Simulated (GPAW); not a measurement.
Runs of GPAW 26.7.0 on LaS. Symmetry: Fm-3m, No. 225, cubic system. The conventional cell has a = 5.854 Å, b = 5.854 Å, c = 5.854 Å, α = 90.00°, β = 90.00°, γ = 90.00°. La (site symmetry m-3m) is surrounded by 6 S at 2.93 Å. Around S (site symmetry m-3m) lie 6 La at 2.93 Å. 

| task | level | potentials or basis | spin | k mesh | band path | band points | spin axis theta (degrees) | spin axis phi (degrees) | older calculator (legacy_gpaw) | gap on the mesh (eV) | pressure (GPa) |
| --- | --- | --- | --- | --- | --- | --- | --- | --- | --- | --- | --- |
| band structure | SCAN | GPAW PAW data sets (gpaw-data 1.2.1), pw | SOC, no magnetisation | 6 × 6 × 6 | GXWKGLUWLK,UX | 60 | 0 | 0 | - | - | 1.3 |
| atomic charges | PBE | GPAW PAW data sets (gpaw-data 1.2.1), newer versions, pw | off | 8 × 8 × 8 | - | - | - | - | yes | none | 1.4 |
| single point | TB-mBJ | GPAW PAW data sets for LDA (gpaw-data 1.2.1), pw | off | 6 × 6 × 6 | - | - | - | - | - | none | - |
| band structure | r2SCAN | GPAW PAW data sets (gpaw-data 1.2.1), pw | SOC, no magnetisation | 6 × 6 × 6 | GXWKGLUWLK,UX | 80 | 90 | 45 | - | - | (a) |

Alike in all rows: cell as given; cutoff (eV) 800; smearing fermi-dirac 0.05 eV.

**Question.** Estimate the missing entries.

**Answer.** (a) 1.6.

Caveats: one-centre terms of the f shell are cut off; the PAW data sets were made with another functional, which shifts forces and pressure a little (some runs); spin-orbit coupling was added after a scalar SCF, so levels and gaps hold it while energy, forces, pressure and moments don't (some runs); this program's spin-orbit splittings come out too wide for heavy elements (some runs); a model potential gives levels but no total energy (some runs).

A k mesh can miss the band edges, and rows without SOC leave out spin-orbit coupling on La.

A gap of «none» marks a metal or a gap under the smearing width.

Cost: 4 timed runs behind this (inputs of 2 atoms) needed 30 s to 6.5 min of wall time each, on one thread of Arm Neoverse V1 or Arm Neoverse V2. For example: TB-mBJ single point, 1.7 min; SCAN band structure, 5 min; r2SCAN band structure, 6.5 min. Each time covers all that its run computed. The hosts were shared with other jobs.
